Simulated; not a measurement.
# TaTe4: one candidate structure, part 3 of 3

Aim: relax TaTe4 from this start, structure reported for this formula (P4cc, No. 103), and see where it ends.

DFT PBE, scalar-relativistic, plane waves, PAW. Earlier steps stand in the parts before.

## Step 4: The relaxation

Input file input.yaml:

```yaml
crystal:
  lattice:
    - [6.633177018, 0.0, 0.0]
    - [0.0, 6.633177018, 0.0]
    - [0.0, 0.0, 6.9380640952]
  atoms:
    - { symbol: Ta, position: [0.0, 0.0, 0.75] }
    - { symbol: Ta, position: [0.0, 0.0, 0.25] }
    - { symbol: Te, position: [0.1401648087, 0.3209111796, 0.5] }
    - { symbol: Te, position: [0.6790888204, 0.1401648087, 0.5] }
    - { symbol: Te, position: [0.8598351913, 0.6790888204, 0.5] }
    - { symbol: Te, position: [0.3209111796, 0.8598351913, 0.5] }
    - { symbol: Te, position: [0.8598351913, 0.3209111796, 0.0] }
    - { symbol: Te, position: [0.3209111796, 0.1401648087, 0.0] }
    - { symbol: Te, position: [0.1401648087, 0.6790888204, 0.0] }
    - { symbol: Te, position: [0.6790888204, 0.8598351913, 0.0] }
basis:
  ecutwfc: 420
kpoints:
  mp_grid: { grid: [6, 6, 6] }
hamiltonian:
  xc: pbe
scf:
  occupations: { method: gaussian, width: 0.1 }
output:
  forces: true
  stress: true
  eigenvalues: true
relax:
  adjacent_minimum: "off"
  f_tol: 0.01
  max_steps: 80
  cell: { stress_tol: 0.05 }
```

Run with:

```
dft run input.yaml --threads 1 --pin off --max-ram 2560MiB --backend cpu --events-out ev --progress --plain --runs-dir out
```

What it wrote:

```text
Warning: RAYON_NUM_THREADS=1 ignored (pool sized by the plan → 1); use --threads N
[... 9 set-up lines as earlier in the session ...]
Crystal: 10 atoms, lattice volume = 305.268 Å³
Basis set: ecut = 420 eV, 5919 PW (Γ), exchange–correlation on 90×90×96 points (8 copies of the dense FFT grid, shifted against one another)
Bands: 93, of which v1, the nominal top of the filled ones, is band 77 counted from 1 (76 counted from 0)
Symmetry: 16 space group operations
Space group: P4/mcc (ITA 124), of the structure as read, at distance tolerance 6.7e-5 Å
k-points: 40 of 216
[... 8 set-up lines as earlier in the session ...]
SCF iter   1: F=—  HF=-75706.639534 eV  |F-HF|=—  |Δ(HF+E_count)|=         —  Δρ=3.57e-3  dr2=2.62e-2  ethr=1.77e-3  ⟨swp⟩=7.2  Hψ=15167  notcnv=0  defer=10
preconditioner: auto → LDOS  [metal: Δε(μ)=0.055 eV  Ē_g=7.764 eV  σ=0.100 eV  W_gap=0.30  n_scr=80 (ndim 8)  ℏωp=16.2 eV  f_vac=0.074  D(μ)=3.66/eV (n_scr^D=18)  β→1.0]
SCF iter   2: F=—  HF=-75706.652880 eV  |F-HF|=—  |Δ(HF+E_count)|=   1.33e-2  Δρ=1.57e-3  dr2=9.26e-3  ethr=1.70e-5  ⟨swp⟩=2.0  Hψ=7391  notcnv=0  defer=41
SCF iter   3: F=—  HF=-75706.649859 eV  |F-HF|=—  |Δ(HF+E_count)|=   3.02e-3  Δρ=5.22e-4  dr2=1.13e-3  ethr=6.01e-6  ⟨swp⟩=2.0  Hψ=6399  notcnv=0  defer=41
SCF iter   4: F=—  HF=-75706.649692 eV  |F-HF|=—  |Δ(HF+E_count)|=   1.67e-4  Δρ=1.28e-4  dr2=8.35e-5  ethr=7.34e-7  ⟨swp⟩=2.0  Hψ=6382  notcnv=0  defer=41
SCF iter   5: F=—  HF=-75706.649776 eV  |F-HF|=—  |Δ(HF+E_count)|=   8.39e-5  Δρ=3.65e-5  dr2=4.25e-6  ethr=5.42e-8  ⟨swp⟩=2.0  Hψ=4220  notcnv=0  defer=41
SCF iter   6: F=—  HF=-75706.649777 eV  |F-HF|=—  |Δ(HF+E_count)|=   1.21e-6  Δρ=1.26e-5  dr2=4.26e-7  ethr=2.76e-9  ⟨swp⟩=2.0  Hψ=6389  notcnv=0  defer=41
SCF iter   7: F=-75706.649777 eV  HF=-75706.649777 eV  |F-HF|=4.18e-9  |Δ(HF+E_count)|=   1.97e-7  Δρ=3.59e-6  dr2=2.74e-8  ethr=6.49e-11  ⟨swp⟩=11.8  Hψ=17206  notcnv=0
SCF 1 converged in 7 iterations: F = -75706.649777 eV  dr2 = 2.74e-8
relax step   1: F+E_penalty+E_count = -75706.64977749 eV  Δ(F+E_penalty+E_count) = +0.000e0 eV  max|allowed force component| = 1.092e-2 eV/Å  Δτ_max = 0.0000 Å  P = +0.023 GPa  Ω = 305.268 Å³  (7 SCF iters, dr2 threshold 1.00e-7 eV, accepted)
Crystal: 10 atoms, lattice volume = 305.773 Å³
Basis set: ecut = 420 eV, 5951 PW (Γ), exchange–correlation on 90×90×96 points (8 copies of the dense FFT grid, shifted against one another)
[... 2 set-up lines as earlier in the session ...]
iter 1 solved again at ethr=4.02e-7 eV; its pass at ethr=3.10e-3 eV (dr2=6.20e-4 eV) is discarded
SCF iter   1: F=—  HF=-75706.649424 eV  |F-HF|=—  |Δ(HF+E_count)|=         —  Δρ=3.91e-4  dr2=5.78e-4  ethr=4.02e-7  ⟨swp⟩=3.0  Hψ=17328  notcnv=0
preconditioner: auto → LDOS  [metal: Δε(μ)=0.071 eV  Ē_g=7.767 eV  σ=0.100 eV  W_gap=0.38  n_scr=80 (ndim 8)  ℏωp=16.2 eV  f_vac=0.075  D(μ)=3.46/eV (n_scr^D=18)  β→1.0]
SCF iter   2: F=—  HF=-75706.649450 eV  |F-HF|=—  |Δ(HF+E_count)|=   2.62e-5  Δρ=3.03e-4  dr2=7.88e-4  ethr=3.75e-7  ⟨swp⟩=2.0  Hψ=6736  notcnv=0
SCF iter   3: F=—  HF=-75706.649289 eV  |F-HF|=—  |Δ(HF+E_count)|=   1.61e-4  Δρ=5.07e-5  dr2=1.44e-5  ethr=3.75e-7  ⟨swp⟩=2.0  Hψ=6563  notcnv=0
SCF iter   4: F=—  HF=-75706.649342 eV  |F-HF|=—  |Δ(HF+E_count)|=   5.35e-5  Δρ=1.24e-5  dr2=6.37e-7  ethr=9.38e-9  ⟨swp⟩=3.0  Hψ=6898  notcnv=0
SCF iter   5: F=—  HF=-75706.649342 eV  |F-HF|=—  |Δ(HF+E_count)|=   3.09e-8  Δρ=5.48e-6  dr2=1.02e-7  ethr=4.14e-10  ⟨swp⟩=2.0  Hψ=6724  notcnv=0
SCF iter   6: F=-75706.649342 eV  HF=-75706.649342 eV  |F-HF|=1.30e-9  |Δ(HF+E_count)|=   2.85e-8  Δρ=1.13e-6  dr2=2.53e-9  ethr=3.15e-11  ⟨swp⟩=7.1  Hψ=14469  notcnv=0
SCF 2 converged in 6 iterations: F = -75706.649342 eV  dr2 = 2.53e-9
relax step   2: F+E_penalty+E_count = -75706.64934206 eV  Δ(F+E_penalty+E_count) = +4.354e-4 eV  max|allowed force component| = 2.117e-2 eV/Å  Δτ_max = 0.0076 Å  P = +0.028 GPa  Ω = 305.773 Å³  energy of the carried Pulay correction = -8.980e-5 eV  (6 SCF iters, dr2 threshold 4.85e-8 eV, rejected (line search))
Crystal: 10 atoms, lattice volume = 305.435 Å³
iter 1 solved again at ethr=1.42e-7 eV; its pass at ethr=3.10e-3 eV (dr2=2.19e-4 eV) is discarded
SCF iter   1: F=—  HF=-75706.650362 eV  |F-HF|=—  |Δ(HF+E_count)|=         —  Δρ=2.42e-4  dr2=2.19e-4  ethr=1.42e-7  ⟨swp⟩=3.0  Hψ=17540  notcnv=0
preconditioner: auto → LDOS  [metal: Δε(μ)=0.063 eV  Ē_g=7.766 eV  σ=0.100 eV  W_gap=0.34  n_scr=80 (ndim 8)  ℏωp=16.2 eV  f_vac=0.074  D(μ)=3.48/eV (n_scr^D=18)  β→1.0]
SCF iter   2: F=—  HF=-75706.650375 eV  |F-HF|=—  |Δ(HF+E_count)|=   1.27e-5  Δρ=1.93e-4  dr2=2.95e-4  ethr=1.42e-7  ⟨swp⟩=2.0  Hψ=6734  notcnv=0
SCF iter   3: F=—  HF=-75706.650309 eV  |F-HF|=—  |Δ(HF+E_count)|=   6.65e-5  Δρ=3.06e-5  dr2=4.86e-6  ethr=1.42e-7  ⟨swp⟩=2.0  Hψ=6724  notcnv=0
SCF iter   4: F=—  HF=-75706.650387 eV  |F-HF|=—  |Δ(HF+E_count)|=   7.87e-5  Δρ=7.73e-6  dr2=2.97e-7  ethr=3.16e-9  ⟨swp⟩=3.0  Hψ=6897  notcnv=0
SCF iter   5: F=—  HF=-75706.650387 eV  |F-HF|=—  |Δ(HF+E_count)|=   2.12e-9  Δρ=3.11e-6  dr2=3.26e-8  ethr=1.93e-10  ⟨swp⟩=2.0  Hψ=6724  notcnv=0
SCF iter   6: F=—  HF=-75706.650387 eV  |F-HF|=—  |Δ(HF+E_count)|=   7.99e-9  Δρ=5.91e-7  dr2=8.02e-10  ethr=2.11e-11  ⟨swp⟩=2.0  Hψ=6716  notcnv=0
SCF iter   7: F=-75706.650387 eV  HF=-75706.650387 eV  |F-HF|=2.91e-11  |Δ(HF+E_count)|=  5.24e-10  Δρ=1.79e-7  dr2=7.34e-11  ethr=1.00e-12  ⟨swp⟩=6.6  Hψ=14199  notcnv=0
SCF 3 converged in 7 iterations: F = -75706.650387 eV  dr2 = 7.34e-11
relax step   3: F+E_penalty+E_count = -75706.65038723 eV  Δ(F+E_penalty+E_count) = -6.097e-4 eV  max|allowed force component| = 7.902e-4 eV/Å  Δτ_max = 0.0026 Å  P = -0.002 GPa  Ω = 305.435 Å³  energy of the carried Pulay correction = -2.977e-5 eV  (7 SCF iters, accepted)
[... 1 set-up line as earlier in the session ...]
iter 1 solved again at ethr=3.57e-7 eV; its pass at ethr=3.10e-3 eV (dr2=5.50e-4 eV) is discarded
SCF iter   1: F=—  HF=-75706.649904 eV  |F-HF|=—  |Δ(HF+E_count)|=         —  Δρ=7.05e-5  dr2=3.24e-7  ethr=3.57e-7  ⟨swp⟩=3.3  Hψ=23775  notcnv=0
eigensolver tolerance schedule: the retry pair's looser diagonalisation over-reported the residual by 1696.28 of it (diagonalisation noise at 0.24 of the residual, at the tolerance the schedule requests for it); recorded, not acted on — ethr = c·dr2/N_el stays at c = 1.0e-1
preconditioner: auto → LDOS  [metal: Δε(μ)=0.063 eV  Ē_g=7.766 eV  σ=0.100 eV  W_gap=0.35  n_scr=80 (ndim 8)  ℏωp=16.2 eV  f_vac=0.074  D(μ)=3.47/eV (n_scr^D=18)  β→1.0]
SCF iter   2: F=—  HF=-75706.650425 eV  |F-HF|=—  |Δ(HF+E_count)|=   5.21e-4  Δρ=1.74e-6  dr2=2.29e-8  ethr=2.11e-10  ⟨swp⟩=3.0  Hψ=7672  notcnv=0
SCF iter   3: F=—  HF=-75706.650425 eV  |F-HF|=—  |Δ(HF+E_count)|=   6.32e-9  Δρ=1.20e-6  dr2=1.42e-8  ethr=1.49e-11  ⟨swp⟩=2.4  Hψ=5915  notcnv=0
SCF iter   4: F=—  HF=-75706.650425 eV  |F-HF|=—  |Δ(HF+E_count)|=   1.99e-9  Δρ=3.22e-7  dr2=4.29e-10  ethr=9.24e-12  ⟨swp⟩=2.0  Hψ=4047  notcnv=0
SCF iter   5: F=-75706.650425 eV  HF=-75706.650425 eV  |F-HF|=4.37e-11  |Δ(HF+E_count)|=  9.60e-10  Δρ=1.09e-7  dr2=8.30e-11  ethr=1.00e-12  ⟨swp⟩=7.8  Hψ=14654  notcnv=0
SCF 4 converged in 5 iterations: F = -75706.650425 eV  dr2 = 8.30e-11
relax step   4: F+E_penalty+E_count = -75706.65042516 eV  Δ(F+E_penalty+E_count) = -3.793e-5 eV  max|allowed force component| = 7.893e-4 eV/Å  Δτ_max = 0.0000 Å  P = -0.002 GPa  Ω = 305.435 Å³  stress off target by 2.21e-3 GPa  SCF on the basis re-selected at this cell (its energy is not comparable with the rows above)  (5 SCF iters)
basis re-selected at this cell: Δ(F+E_penalty+E_count) = -3.793e-5 eV, ΔP = -0.000 GPa vs the last step (what re-selecting the basis moved, of the pressure what is left beyond the Pulay correction that the steps carried, after the strain that the cell walked since its last selection, with what the two solves' SCF thresholds leave and, on support functions, any second-order correction that the steps lacked; it is no measure of the basis error at this ecutwfc). This SCF's stress stands 2.21e-3 GPa from its target on what of the cell is left free (relax.cell.stress_tol is 5.00e-2 GPa) and its largest allowed force component is 7.89e-4 eV/Å (relax.f_tol is 1.00e-2 eV/Å): within both
SCF converged after 5 iterations
Free energy (F): -75706.650425 eV
Harris-Foulkes:  -75706.650425 eV  (|F-HF|=4.37e-11)
Internal energy: -75706.633071 eV  (E = F + TS)
E sigma→0 (E₀):  -75706.641748 eV
Entropy (-TS):   -0.017354 eV (-1.735 meV/atom)
Fermi energy:    10.241087 eV
--- Per-component energies (eV) ---
  E_band       = -2406.476700
  E_kinetic    = 2175.079799
  E_local      = -13118.630182  (includes V_loc(G=0)·N_el)
  E_nonlocal   = -2454.015464
  E_hartree    = 7748.762034
  E_xc         = -1431.050081
  E_vxc        = -1240.935500  (∫ρ·V_xc dr)
  E_paw        = -54091.613719  (= ΣΔE_a)
  E_vpaw       = -3265.497654  (= ΣTr[D̂ρ^β])
  E_aug_tail   = -0.001233  (compensation charges beyond the density's cutoff)
  E_ewald      = -14535.164224
  E_smearing   = -0.017354  (= −TS)
  E_closure    = 0.000000  (closes the sum)
  Σ components = -75706.650425   (vs F -75706.650425, Δ=0.00e0)
--- Forces (eV/Å), atoms counted from 1 ---
  atom   1  Ta     0.00000000     0.00000000     0.00000000
  atom   2  Ta    -0.00000000     0.00000000    -0.00000000
  atom   3  Te    -0.00030302     0.00078928    -0.00000000
  atom   4  Te    -0.00078928    -0.00030302     0.00000000
  atom   5  Te     0.00030302    -0.00078928     0.00000000
  atom   6  Te     0.00078928     0.00030302    -0.00000000
  atom   7  Te     0.00030302     0.00078928    -0.00000000
  atom   8  Te     0.00078928    -0.00030302    -0.00000000
  atom   9  Te    -0.00030302    -0.00078928     0.00000000
  atom  10  Te    -0.00078928     0.00030302     0.00000000
  max |Σ_I F_I| component: 9.76e-18 eV/Å
--- Stress (GPa, compression-positive) ---
       -0.001851      -0.000000      -0.000000
       -0.000000      -0.001851      -0.000000
       -0.000000      -0.000000      -0.002205
  P = ⅓ Tr σ = -0.0020 GPa (-0.020 kbar)
--- Band table (eV; the first three rows and the last of 40) ---
  k-point 0: bands = ["-58.4162", "-58.4124", "-27.0610", "-27.0598", "-27.0480", "-27.0464", "-27.0101", "-27.0101", "-27.0075", "-27.0075", "-26.9970", "-26.9970", "-26.9943", "-26.9943", "-26.9935", "-26.9921", "-26.9919", "-26.9881", "-26.9855", "-26.9849", "-26.9840", "-26.9830", "-26.9732", "-26.9732", "-26.9665", "-26.9665", "-26.8823", "-26.8823", "-26.8791", "-26.8760", "-26.8734", "-26.8728", "-26.8728", "-26.8712", "-26.8707", "-26.8697", "-26.8671", "-26.8671", "-26.8649", "-26.8639", "-26.8639", "-26.8634", "-25.0056", "-24.8860", "-24.8860", "-24.8712", "-24.8600", "-24.8600", "-3.3530", "-2.1094", "-1.0418", "-0.8397", "-0.8397", "-0.6228", "-0.4223", "-0.4223", "3.8850", "4.0748", "4.8843", "5.6951", "5.9284", "5.9535", "5.9535", "6.7507", "6.9231", "6.9231", "7.0404", "7.0404", "7.5384", "7.9413", "8.7133", "8.7484", "8.7484", "8.9610", "9.0697", "9.5390", "10.1682", "11.0045", "11.0045", "11.5646", "11.8388", "11.9954", "11.9954", "12.1121", "12.1121", "12.5967", "12.7232", "13.0248", "13.5228", "13.8596", "13.8596", "14.4506", "15.8608"]
  k-point 1: bands = ["-58.4159", "-58.4126", "-27.0609", "-27.0599", "-27.0479", "-27.0465", "-27.0099", "-27.0099", "-27.0077", "-27.0077", "-26.9969", "-26.9969", "-26.9946", "-26.9946", "-26.9933", "-26.9921", "-26.9920", "-26.9888", "-26.9854", "-26.9849", "-26.9838", "-26.9828", "-26.9727", "-26.9727", "-26.9669", "-26.9669", "-26.8817", "-26.8817", "-26.8791", "-26.8765", "-26.8735", "-26.8735", "-26.8730", "-26.8712", "-26.8707", "-26.8698", "-26.8668", "-26.8668", "-26.8648", "-26.8641", "-26.8641", "-26.8634", "-24.9967", "-24.8842", "-24.8842", "-24.8803", "-24.8617", "-24.8617", "-3.2874", "-2.2198", "-1.0135", "-0.8140", "-0.8140", "-0.6500", "-0.4527", "-0.4527", "3.9860", "4.3218", "4.8241", "5.4893", "5.7540", "5.9993", "5.9993", "6.7407", "6.7407", "6.9961", "7.2534", "7.2534", "7.8060", "7.9902", "8.4575", "8.6086", "8.6086", "8.7508", "8.8729", "9.7822", "10.0515", "11.0191", "11.0191", "11.6597", "11.8114", "11.9395", "11.9395", "12.3635", "12.4001", "12.4001", "12.7613", "12.8831", "13.4184", "13.8541", "13.8541", "14.8761", "15.9785"]
  k-point 2: bands = ["-58.4152", "-58.4133", "-27.0607", "-27.0601", "-27.0476", "-27.0468", "-27.0095", "-27.0095", "-27.0082", "-27.0082", "-26.9965", "-26.9965", "-26.9952", "-26.9952", "-26.9927", "-26.9921", "-26.9920", "-26.9902", "-26.9854", "-26.9851", "-26.9833", "-26.9826", "-26.9714", "-26.9714", "-26.9680", "-26.9680", "-26.8800", "-26.8800", "-26.8789", "-26.8774", "-26.8753", "-26.8753", "-26.8722", "-26.8710", "-26.8708", "-26.8702", "-26.8662", "-26.8662", "-26.8646", "-26.8646", "-26.8644", "-26.8636", "-24.9723", "-24.9051", "-24.8795", "-24.8795", "-24.8665", "-24.8665", "-3.0991", "-2.4928", "-0.9361", "-0.7422", "-0.7422", "-0.7254", "-0.5339", "-0.5339", "4.2743", "4.7713", "4.8974", "5.1304", "5.4413", "6.1277", "6.1277", "6.5249", "6.5249", "7.3136", "7.5468", "7.5534", "7.5534", "8.1621", "8.1822", "8.2784", "8.2784", "8.6540", "8.9315", "9.7569", "10.1805", "11.1728", "11.1728", "11.3611", "11.7017", "11.8121", "11.8121", "11.8790", "12.8464", "12.8964", "12.8964", "13.1995", "13.2755", "13.7255", "13.7255", "15.2393", "15.6405"]
  k-point 39: bands = ["-58.4143", "-58.4143", "-27.0534", "-27.0534", "-27.0534", "-27.0534", "-27.0166", "-27.0166", "-27.0164", "-27.0164", "-26.9927", "-26.9927", "-26.9927", "-26.9927", "-26.9915", "-26.9915", "-26.9851", "-26.9851", "-26.9851", "-26.9851", "-26.9834", "-26.9834", "-26.9688", "-26.9688", "-26.9683", "-26.9683", "-26.8783", "-26.8783", "-26.8766", "-26.8766", "-26.8766", "-26.8766", "-26.8729", "-26.8729", "-26.8681", "-26.8681", "-26.8675", "-26.8675", "-26.8675", "-26.8675", "-26.8633", "-26.8633", "-24.9389", "-24.9389", "-24.8731", "-24.8731", "-24.8731", "-24.8731", "-1.8377", "-1.8377", "-1.8377", "-1.8377", "-1.6311", "-1.6311", "-0.0190", "-0.0190", "5.9601", "5.9601", "5.9692", "5.9692", "5.9692", "5.9692", "6.1555", "6.1555", "7.0536", "7.0536", "7.0536", "7.0536", "7.0981", "7.0981", "8.2575", "8.2575", "8.5305", "8.5305", "8.5305", "8.5305", "10.0171", "10.0171", "11.0025", "11.0025", "11.4173", "11.4173", "11.9460", "11.9460", "12.6399", "12.6399", "12.6399", "12.6399", "13.4695", "13.4695", "13.9791", "13.9791", "16.3913"]
--- Relaxed structure (3 steps of the walk, 2 accepted, 1 SCFs on fresh bases) ---
  F+E_penalty+E_count = -75706.65042516 eV   max|allowed force component| = 7.893e-4 eV/Å   (the final SCF, on the basis selected at the relaxed cell)
  cell:  # Å, volume = 305.4354 Å³
    - [6.642178489709201, 0.0, 0.0]
    - [0.0, 6.642178489709201, 0.0]
    - [0.0, 0.0, 6.923064042754989]
  atoms:
    - { symbol: Ta, position: [1.6345141544442151e-21, -6.5380566177768454e-21, 0.7500000000000001] }
    - { symbol: Ta, position: [1.6345141544442151e-21, -6.538056617776848e-21, 0.25] }
    - { symbol: Te, position: [0.13980921193001086, 0.32105835240024855, 0.5] }
    - { symbol: Te, position: [0.6789416475997514, 0.13980921193001086, 0.5] }
    - { symbol: Te, position: [0.8601907880699892, 0.6789416475997514, 0.5] }
    - { symbol: Te, position: [0.32105835240024855, 0.8601907880699892, 0.5] }
    - { symbol: Te, position: [0.8601907880699892, 0.32105835240024855, 0.0] }
    - { symbol: Te, position: [0.32105835240024855, 0.13980921193001086, 0.0] }
    - { symbol: Te, position: [0.13980921193001086, 0.6789416475997514, 0.0] }
    - { symbol: Te, position: [0.6789416475997514, 0.8601907880699892, 0.0] }
```

Wall time 5.3 min (1 thread of Intel Xeon Platinum 8488C (Sapphire Rapids), shared host); peak memory 1.1 GiB.

The steps of the relaxation:

| step | energy from step 1 (eV/cell) | largest force component (eV/Å) | pressure (GPa) | volume (Å³) |
| --- | --- | --- | --- | --- |
| 1 | 0.0000 | 0.0109 | 0.02 | 305.27 |
| 2 | 0.0004 | 0.0212 | 0.03 | 305.77 |
| 3 | -0.0006 | 0.0008 | 0.00 | 305.44 |
| 4 | -0.0006 | 0.0008 | 0.00 | 305.44 |

Step 1 is the start. Step 4 repeats the geometry before it on a plane-wave basis chosen anew for that cell, so its energy need not be comparable with the rows above. Step 2 was tried and not accepted.

|  | before | after | change |
| --- | --- | --- | --- |
| a (Å) | 6.633 | 6.642 | +0.1 % |
| b (Å) | 6.633 | 6.642 | +0.1 % |
| c (Å) | 6.938 | 6.923 | -0.2 % |
| volume (Å³/atom) | 30.53 | 30.54 | +0.1 % |
| shortest distance (Å) | 2.899 | 2.899 | 0.0 % |
| space group (0.01 Å) | P4/mcc | P4/mcc | same |

Forces and stress were held to the start's 16 operations: a distortion of lower symmetry was not tested.

## Step 5: Changed: occupations.width 0.025, eigensolver.kind davidson

Input file input.yaml:

```yaml
crystal:
  lattice:
    - [6.6421784897, 0.0, 0.0]
    - [0.0, 6.6421784897, 0.0]
    - [0.0, 0.0, 6.9230640428]
  atoms:
    - { symbol: Ta, position: [0.0, 0.0, 0.75] }
    - { symbol: Ta, position: [0.0, 0.0, 0.25] }
    - { symbol: Te, position: [0.1398092119, 0.3210583524, 0.5] }
    - { symbol: Te, position: [0.6789416476, 0.1398092119, 0.5] }
    - { symbol: Te, position: [0.8601907881, 0.6789416476, 0.5] }
    - { symbol: Te, position: [0.3210583524, 0.8601907881, 0.5] }
    - { symbol: Te, position: [0.8601907881, 0.3210583524, 0.0] }
    - { symbol: Te, position: [0.3210583524, 0.1398092119, 0.0] }
    - { symbol: Te, position: [0.1398092119, 0.6789416476, 0.0] }
    - { symbol: Te, position: [0.6789416476, 0.8601907881, 0.0] }
basis:
  ecutwfc: 420
kpoints:
  mp_grid: { grid: [6, 6, 6] }
hamiltonian:
  xc: pbe
scf:
  occupations: { method: gaussian, width: 0.025 }
  eigensolver: { kind: davidson }
output:
  forces: true
  eigenvalues: true
  stress: true
```

Run with:

```
dft run input.yaml --threads 1 --pin off --max-ram 2560MiB --backend cpu --events-out ev --progress --plain --runs-dir out
```

What it wrote (excerpt; [...] marks lines left out):

```text
Warning: RAYON_NUM_THREADS=1 ignored (pool sized by the plan → 1); use --threads N
[...]
[... 4 set-up lines as earlier in the session ...]
[...]
Crystal: 10 atoms, lattice volume = 305.435 Å³
[...]
  atom   5  Te    -0.00077706    -0.00113771     0.00000000
  atom   6  Te     0.00113771    -0.00077706     0.00000000
  atom   7  Te    -0.00077706     0.00113771     0.00000000
  atom   8  Te     0.00113771     0.00077706     0.00000000
[...]
--- Stress (GPa, compression-positive) ---
       -0.003871       0.000000       0.000000
        0.000000      -0.003871       0.000000
        0.000000       0.000000      -0.045355
  P = ⅓ Tr σ = -0.0177 GPa (-0.177 kbar)
--- Band table (eV; the first three rows and the last of 40) ---
[...]
```

It took 2 min on 1 thread of Intel Xeon Platinum 8488C (Sapphire Rapids), shared host; peak memory 0.96 GiB.

| run | ending | energy change | pressure (GPa) | gap (eV) | force (eV/Å) | cycles | time |
| --- | --- | --- | --- | --- | --- | --- | --- |
| step 4 | converged | 0 | 0.0 | 0.00 | 0.00 | - | 5.3 min |
| variant | converged | -0.2 meV/atom (σ→0) | 0.0 | 0.00 | 0.00 | 8 | 2 min |

Changing the smearing and solver hardly moves the energy: -0.2 meV/atom.

## Step 6: Results

This closing draws on all 3 parts. Changes of volume or cell count from the first structure of part 1.

Formation energies count from the elements, computed with the same settings in runs not shown here.

```
                          quantity                                                                      value
                              cell  a = 6.642 Å, b = 6.642 Å, c = 6.923 Å, α = 90.00°, β = 90.00°, γ = 90.00°
                       space group                                                           P4/mcc (No. 124)
                            volume                                                              30.54 Å³/atom
                   gap on the mesh                                                               none (metal)
formation energy from the elements                                                             -0.247 eV/atom
```

What this shows: The structure ended in another space group than at the start: P4cc to P4/mcc. With -0.25 eV/atom it lies under the elements, which doesn't yet make it stable against other compounds of them. Spin-orbit coupling is left out for Ta, Te.
